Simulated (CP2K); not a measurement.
YTe, 2 atoms in the cell. The typed cell holds 2 atoms: a = 4.299 Å, b = 4.299 Å, c = 4.299 Å, α = 60.00°, β = 60.00°, γ = 60.00°.  The cell isn't the ideal one: atoms moved at random, drawn with an rms of 0.05 Å.

```yaml
Program: CP2K 2026.2
Task: single point
Functional: PBE
Potentials_or_basis: POTENTIAL_UZH Te GTH-PBE-q6, Y GTH-PBE-q11; TZVP-MOLOPT-PBE-GTH basis
Density_cutoff: 6123 eV
k_mesh: 8 × 8 × 8
Occupations: fermi-dirac, width 0.05 eV
Spin: no spin polarisation
SCF_solver: diagonalisation with k points
Quickstep_method: GPW
EPS_DEFAULT: 1.0E-10
EPS_SCF: 1.0E-6
MAX_SCF: 100
SCF_GUESS: ATOMIC
k_points_reduced_by_the_point_group: yes
Mesh_centred_on_Gamma: yes
CHOLESKY: OFF
EPS_EIGVAL: 1.0E-7
MIXING_METHOD: BROYDEN_MIXING
MIXING_ALPHA: 0.4
NBUFFER: 8
NGRIDS: 5
Basis_sets: Te TZVP-MOLOPT-PBE-GTH-q6, Y TZVP-MOLOPT-PBE-GTH-q11
Potentials: Te GTH-PBE-q6 of POTENTIAL_UZH, Y GTH-PBE-q11 of POTENTIAL_UZH
ADDED_MOS: "[13]"
REL_CUTOFF_Ry: 60 Ry
MIXING_BETA_1/bohr: 1.5 1/bohr
CUTOFF_of_the_grids: 450 Ry
```

Potentials or basis: POTENTIAL_UZH Te GTH-PBE-q6, Y GTH-PBE-q11; TZVP-MOLOPT-PBE-GTH basis.

The run is started by

```sh
$ OMP_NUM_THREADS=1 cp2k.psmp -i yte_scf.inp -o yte_scf.out
```

Hardware: 1 thread of Arm Neoverse V2, on a shared host.

Task: Estimate the wall time of this run.

Result: It took 64 s on 1 thread of Arm Neoverse V2 (shared host), peak memory 0.4 GiB. Counts: scf iterations 12, k points 260, basis 52, bands 22, force evaluations 1.
